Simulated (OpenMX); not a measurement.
# Bi (P-1) in OpenMX: convergence with ElectronicTemperature

Aim: find how far ElectronicTemperature must go before the results for Bi settle, at LDA. This setting moves, with any that are tied to it; all else stays.

All numbers are computed with OpenMX 3.8.5; they aren't measurements. Logs are shortened: lines on timing, memory, paths and dates and some standing lists are left out, and cuts for length are marked.

## 1. The cell of the first run

The typed cell holds 2 atoms: a = 4.689 Å, b = 4.689 Å, c = 3.359 Å, α = 106.21°, β = 106.21°, γ = 83.84°.

This isn't the form of Bi at room conditions, which is rhombohedral.

The cell isn't the ideal one: atoms moved at random, drawn with an rms of 0.05 Å.

## 2. With ElectronicTemperature 3000 K

The input, Bi.dat:

```
System.CurrrentDirectory             ./
System.Name                          Bi
DATA.PATH                            ./DFT_DATA13
level.of.stdout                      1
level.of.fileout                     0
Species.Number                       1
<Definition.of.Atomic.Species
  Bi  Bi8.0-s3p2d2           Bi_CA13
Definition.of.Atomic.Species>

Atoms.Number                         2
Atoms.SpeciesAndCoordinates.Unit     FRAC
<Atoms.SpeciesAndCoordinates
    1  Bi    0.7586100000    0.7530000000    0.8493770000   7.500  7.500
    2  Bi    0.2472320000    0.2518280000    0.1572460000   7.500  7.500
Atoms.SpeciesAndCoordinates>

Atoms.UnitVectors.Unit               Ang
<Atoms.UnitVectors
     3.4885980000   -3.1325780000    0.0000000000
     3.4885980000    3.1325780000    0.0000000000
    -1.2602350000    0.0000000000    3.1135500000
Atoms.UnitVectors>

scf.XcType                           LDA
scf.SpinPolarization                 off
scf.ElectronicTemperature            3000.0
scf.energycutoff                     500.0
scf.maxIter                          100
scf.EigenvalueSolver                 band
scf.Kgrid                            5 5 7
scf.Mixing.Type                      rmm-diisk
scf.Init.Mixing.Weight               0.05
scf.Min.Mixing.Weight                0.001
scf.Max.Mixing.Weight                0.3
scf.Mixing.History                   25
scf.Mixing.StartPulay                8
scf.criterion                        1.0e-8
scf.stress.tensor                    on
MD.Type                              nomd
```

Potentials or basis: OpenMX 2013 LDA set, Bi8.0-s3p2d2, grid cutoff 500 Ry.

Launch:

```bash
$ openmx Bi.dat -nt 1 > Bi.std
```

Bi.out:

```text
Required cutoff energy (Ryd) for 3D-grids = 500.0000
      Used cutoff energy (Ryd) for 3D-grids = 491.3441, 491.3441, 502.9085
  Num. of grids of a-, b-, and c-axes = 60, 60, 42

  Num.Grid1.    60
  Num.Grid2.    60
  Num.Grid3.    42

  Cell_Volume =    459.235199394639 (Bohr^3)
  GridVol     =      0.003037269837 (Bohr^3)
  Cell vectors (bohr) of the grid cell (gtv)
    gtv_a =  0.109874905072, -0.098661900964,  0.000000000000
    gtv_b =  0.109874905072,  0.098661900964,  0.000000000000
    gtv_c = -0.056702353124,  0.000000000000,  0.140089436946
    |gtv_a| =  0.147670800995
    |gtv_b| =  0.147670800995
    |gtv_c| =  0.151129769383

***********************************************************

***********************************************************
                  SCF history at MD= 1
***********************************************************

   SCF=   1  NormRD=  1.000000000000  Uele= -22.882076738026
   SCF=   2  NormRD=  0.566241121637  Uele= -22.926183744375
   SCF=   3  NormRD=  0.515607580166  Uele= -22.977713836280
   SCF=   4  NormRD=  0.328732297239  Uele= -23.168219208711
   SCF=   5  NormRD=  0.211097266271  Uele= -23.286248369067
   SCF=   6  NormRD=  0.136555444755  Uele= -23.359456807045
   SCF=   7  NormRD=  0.089020333853  Uele= -23.404887721744
   SCF=   8  NormRD=  0.058507522125  Uele= -23.433083623776
   SCF=   9  NormRD=  0.003975466852  Uele= -23.479810984871
   SCF=  10  NormRD=  0.000428888569  Uele= -23.479091318659
   SCF=  11  NormRD=  0.000105689740  Uele= -23.479106256087
   SCF=  12  NormRD=  0.000003737412  Uele= -23.479074886962
   SCF=  13  NormRD=  0.000002144308  Uele= -23.479074831455
   SCF=  14  NormRD=  0.000000702479  Uele= -23.479074785236
   SCF=  15  NormRD=  0.000000383275  Uele= -23.479074793549

***********************************************************
        Total energy (Hartree) at MD = 1
***********************************************************

  Uele.        -23.479074793549

  Ukin.         78.569870502011
  UH0.       -1602.855125072685
  UH1.           0.003918671353
  Una.         -65.688251788476
  Unl.         -11.796752818647
  Uxc0.        -15.036177933659
  Uxc1.        -15.036177933659
  Ucore.      1480.102334714234
  Uhub.          0.000000000000
  Ucs.           0.000000000000
  Uzs.           0.000000000000
  Uzo.           0.000000000000
  Uef.           0.000000000000
  UvdW           0.000000000000
  Utot.       -151.736361659528
[... 113 lines left out ...]
   21    0.15175951180659   0.15175951180659
   22    0.18367210062242   0.18367210062242
   [... 16 higher levels ...]

***********************************************************
                   Mulliken populations
***********************************************************

  Total spin moment (muB)   0.000000000

                    Up spin      Down spin     Sum           Diff
      1   Bi      7.499988448  7.499988448  14.999976896   0.000000000
      2   Bi      7.500011552  7.500011552  15.000023104   0.000000000

 Sum of MulP: up   =    15.00000 down          =    15.00000
              total=    30.00000 ideal(neutral)=    30.00000

  Decomposed Mulliken populations

    1   Bi          Up spin      Down spin     Sum           Diff
            multiple
  s           0    0.963192642  0.963192642   1.926385284   0.000000000
   sum over m      0.963192642  0.963192642   1.926385284   0.000000000
  s           1    0.049442006  0.049442006   0.098884011   0.000000000
   sum over m      0.049442006  0.049442006   0.098884011   0.000000000
  s           2   -0.001152002 -0.001152002  -0.002304004   0.000000000
   sum over m     -0.001152002 -0.001152002  -0.002304004   0.000000000
   sum over m+mul  1.011482646  1.011482646   2.022965292   0.000000000
  px          0    0.441346755  0.441346755   0.882693510   0.000000000
  py          0    0.423273428  0.423273428   0.846546855   0.000000000
  pz          0    0.412277212  0.412277212   0.824554425   0.000000000
   sum over m      1.276897395  1.276897395   2.553794790   0.000000000
  px          1   -0.008710584 -0.008710584  -0.017421168   0.000000000
  py          1   -0.010118048 -0.010118048  -0.020236097   0.000000000
  pz          1   -0.011625914 -0.011625914  -0.023251829   0.000000000
   sum over m     -0.030454547 -0.030454547  -0.060909093   0.000000000
   sum over m+mul  1.246442848  1.246442848   2.492885697   0.000000000
  d3z^2-r^2   0    1.000510734  1.000510734   2.001021468   0.000000000
  dx^2-y^2    0    1.000193062  1.000193062   2.000386125   0.000000000
  dxy         0    1.000537032  1.000537032   2.001074065   0.000000000
  dxz         0    1.000225348  1.000225348   2.000450697   0.000000000
  dyz         0    1.000642585  1.000642585   2.001285171   0.000000000
   sum over m      5.002108762  5.002108762  10.004217525   0.000000000
  d3z^2-r^2   1    0.051064609  0.051064609   0.102129218   0.000000000
  dx^2-y^2    1    0.055357096  0.055357096   0.110714192   0.000000000
  dxy         1    0.036232307  0.036232307   0.072464614   0.000000000
  dxz         1    0.051512225  0.051512225   0.103024450   0.000000000
  dyz         1    0.045787954  0.045787954   0.091575908   0.000000000
   sum over m      0.239954191  0.239954191   0.479908382   0.000000000
   sum over m+mul  5.242062953  5.242062953  10.484125907   0.000000000

    2   Bi          Up spin      Down spin     Sum           Diff
            multiple
  s           0    0.963189344  0.963189344   1.926378688   0.000000000
   sum over m      0.963189344  0.963189344   1.926378688   0.000000000
  s           1    0.049444357  0.049444357   0.098888713   0.000000000
   sum over m      0.049444357  0.049444357   0.098888713   0.000000000
  s           2   -0.001151481 -0.001151481  -0.002302962   0.000000000
   sum over m     -0.001151481 -0.001151481  -0.002302962   0.000000000
   sum over m+mul  1.011482220  1.011482220   2.022964439   0.000000000
  px          0    0.441349554  0.441349554   0.882699107   0.000000000
  py          0    0.423274527  0.423274527   0.846549054   0.000000000
  pz          0    0.412280609  0.412280609   0.824561217   0.000000000
   sum over m      1.276904690  1.276904690   2.553809379   0.000000000
  px          1   -0.008708852 -0.008708852  -0.017417703   0.000000000
  py          1   -0.010113174 -0.010113174  -0.020226348   0.000000000
  pz          1   -0.011623771 -0.011623771  -0.023247543   0.000000000
   sum over m     -0.030445797 -0.030445797  -0.060891594   0.000000000
   sum over m+mul  1.246458892  1.246458892   2.492917785   0.000000000
  d3z^2-r^2   0    1.000512677  1.000512677   2.001025353   0.000000000
  dx^2-y^2    0    1.000192631  1.000192631   2.000385262   0.000000000
  dxy         0    1.000537093  1.000537093   2.001074185   0.000000000
  dxz         0    1.000224954  1.000224954   2.000449909   0.000000000
  dyz         0    1.000642582  1.000642582   2.001285164   0.000000000
   sum over m      5.002109937  5.002109937  10.004219874   0.000000000
  d3z^2-r^2   1    0.051066680  0.051066680   0.102133361   0.000000000
  dx^2-y^2    1    0.055355255  0.055355255   0.110710511   0.000000000
  dxy         1    0.036234517  0.036234517   0.072469033   0.000000000
  dxz         1    0.051514695  0.051514695   0.103029390   0.000000000
  dyz         1    0.045789356  0.045789356   0.091578712   0.000000000
   sum over m      0.239960503  0.239960503   0.479921007   0.000000000
   sum over m+mul  5.242070440  5.242070440  10.484140880   0.000000000

***********************************************************
       xyz-coordinates (Ang) and forces (Hartree/Bohr)
***********************************************************

<coordinates.forces
  2
    1    Bi     4.20298  -0.01757   2.64458  -0.000483346879  0.001346371288  0.001179957219
    2    Bi     1.54285   0.01440   0.48959   0.000513776497 -0.001356426771 -0.001183128044
coordinates.forces>

***********************************************************
       Fractional coordinates of the final structure
***********************************************************

     1     Bi     0.75861000000000   0.75300000000000   0.84937700000000
     2     Bi     0.24723200000000   0.25182800000000   0.15724600000000
```

It took 71 s on 1 thread of Arm Neoverse V2, shared host; peak memory 1.3 GiB.

What came out:

- Free energy: -4129.1946 eV
- Pressure: -2.5 GPa
- Largest force: 0.096 eV/Å
- Band gap on the k mesh: none (metal or under the smearing width)

## 3. With ElectronicTemperature 2000 K

Bi.dat: that of step 2 with these lines changed.

```diff
@@ -26,3 +26,3 @@
 scf.SpinPolarization                 off
-scf.ElectronicTemperature            3000.0
+scf.ElectronicTemperature            2000.0
 scf.energycutoff                     500.0
```

Potentials or basis: OpenMX 2013 LDA set, Bi8.0-s3p2d2, grid cutoff 500 Ry.

Launch:

```bash
$ openmx Bi.dat -nt 1 > Bi.std
```

Run time: 71 s. Hardware: 1 thread of Arm Neoverse V2, shared host; peak memory 1.3 GiB.

Results:

```yaml
Free_energy: -4129.1301 eV
Pressure: -2.6 GPa
Largest_force: 0.099 eV/Å
Band_gap_on_the_k_mesh: none (metal or under the smearing width)
```

## 4. With ElectronicTemperature 1200 K

Bi.dat: that of step 3 with these lines changed.

```diff
@@ -26,3 +26,3 @@
 scf.SpinPolarization                 off
-scf.ElectronicTemperature            2000.0
+scf.ElectronicTemperature            1200.0
 scf.energycutoff                     500.0
```

Launch:

```bash
$ openmx Bi.dat -nt 1 > Bi.std
```

Wall time 71 s (1 thread of Arm Neoverse V2, shared host); peak memory 1.3 GiB.

Results:

- Free energy: -4129.0994 eV
- Pressure: -2.7 GPa
- Largest force: 0.102 eV/Å
- Band gap on the k mesh: none (metal or under the smearing width)

## 5. With ElectronicTemperature 800 K

Bi.dat: that of step 4 with these lines changed.

```diff
@@ -26,3 +26,3 @@
 scf.SpinPolarization                 off
-scf.ElectronicTemperature            1200.0
+scf.ElectronicTemperature            800.0
 scf.energycutoff                     500.0
```

Launch:

```bash
$ openmx Bi.dat -nt 1 > Bi.std
```

It took 73 s on 1 thread of Arm Neoverse V2, shared host; peak memory 1.3 GiB.

What came out:

```
Free energy            : -4129.0905 eV
Pressure               : -2.7 GPa
Largest force          : 0.103 eV/Å
Band gap on the k mesh : none (metal or under the smearing width)
```

## 6. With ElectronicTemperature 500 K

Bi.dat: that of step 5 with these lines changed.

```diff
@@ -26,3 +26,3 @@
 scf.SpinPolarization                 off
-scf.ElectronicTemperature            800.0
+scf.ElectronicTemperature            500.0
 scf.energycutoff                     500.0
```

Potentials or basis: OpenMX 2013 LDA set, Bi8.0-s3p2d2, grid cutoff 500 Ry.

Launch:

```bash
$ openmx Bi.dat -nt 1 > Bi.std
```

It took 74 s on 1 thread of Arm Neoverse V2, shared host; peak memory 1.3 GiB.

What came out:

| Property | Result |
| --- | --- |
| Free energy | -4129.0862 eV |
| Pressure | -2.7 GPa |
| Largest force | 0.103 eV/Å |
| Band gap on the k mesh | none (metal or under the smearing width) |

## 7. With ElectronicTemperature 300 K

Bi.dat: that of step 6 with these lines changed.

```diff
@@ -26,3 +26,3 @@
 scf.SpinPolarization                 off
-scf.ElectronicTemperature            500.0
+scf.ElectronicTemperature            300.0
 scf.energycutoff                     500.0
```

Launch:

```bash
$ openmx Bi.dat -nt 1 > Bi.std
```

It took 77 s on 1 thread of Arm Neoverse V2, shared host; peak memory 1.3 GiB.

What came out:

| Property | Result |
| --- | --- |
| Free energy | -4129.0844 eV |
| Pressure | -2.7 GPa |
| Largest force | 0.105 eV/Å |
| Band gap on the k mesh | none (metal or under the smearing width) |

## 8. With ElectronicTemperature 150 K

Bi.dat: that of step 7 with these lines changed.

```diff
@@ -26,3 +26,3 @@
 scf.SpinPolarization                 off
-scf.ElectronicTemperature            300.0
+scf.ElectronicTemperature            150.0
 scf.energycutoff                     500.0
```

Launch:

```bash
$ openmx Bi.dat -nt 1 > Bi.std
```

Run time: 77 s. Hardware: 1 thread of Arm Neoverse V2, shared host; peak memory 1.3 GiB.

What came out:

```
Free energy            : -4129.0836 eV
Pressure               : -2.7 GPa
Largest force          : 0.105 eV/Å
Band gap on the k mesh : none (metal or under the smearing width)
```

## 9. With ElectronicTemperature 75 K

Bi.dat: that of step 8 with these lines changed.

```diff
@@ -26,3 +26,3 @@
 scf.SpinPolarization                 off
-scf.ElectronicTemperature            150.0
+scf.ElectronicTemperature            75.0
 scf.energycutoff                     500.0
```

Potentials or basis: OpenMX 2013 LDA set, Bi8.0-s3p2d2, grid cutoff 500 Ry.

Launch:

```bash
$ openmx Bi.dat -nt 1 > Bi.std
```

Wall time 74 s (1 thread of Arm Neoverse V2, shared host); peak memory 1.3 GiB.

It converged, with:

```yaml
Free_energy: -4129.0833 eV
Pressure: -2.7 GPa
Largest_force: 0.104 eV/Å
Band_gap_on_the_k_mesh: none (metal or under the smearing width)
```

## 10. The series at a glance

```csv
ElectronicTemperature,"energy less the tightest run, at zero smearing (meV/atom)",pressure (GPa),largest force (eV/Å),SCF cycles,CPU time (s),peak memory (GiB)
3000 K,3.78,-2.48,0.096,15,71,1.3
2000 K,1.43,-2.64,0.099,15,71,1.3
1200 K,0.12,-2.70,0.102,15,71,1.3
800 K,-0.14,-2.71,0.103,15,73,1.3
500 K,-0.11,-2.70,0.103,15,74,1.3
300 K,-0.06,-2.70,0.105,16,77,1.3
150 K,-0.02,-2.70,0.105,16,77,1.3
75 K,0.00,-2.70,0.104,15,74,1.3
```

Against the tightest run, the energy stays within 1 meV/atom from 1200 K on; the pressure stays within 0.1 GPa from 2000 K on; the largest force stays within 0.005 eV/Å from 2000 K on. The tightest run that finished is the yardstick and may itself not be fully converged.

Caveats: spin-orbit coupling is left out, which moves the levels of the heavy elements; the basis of atomic orbitals isn't converged, which shifts pressures, moduli and gaps.
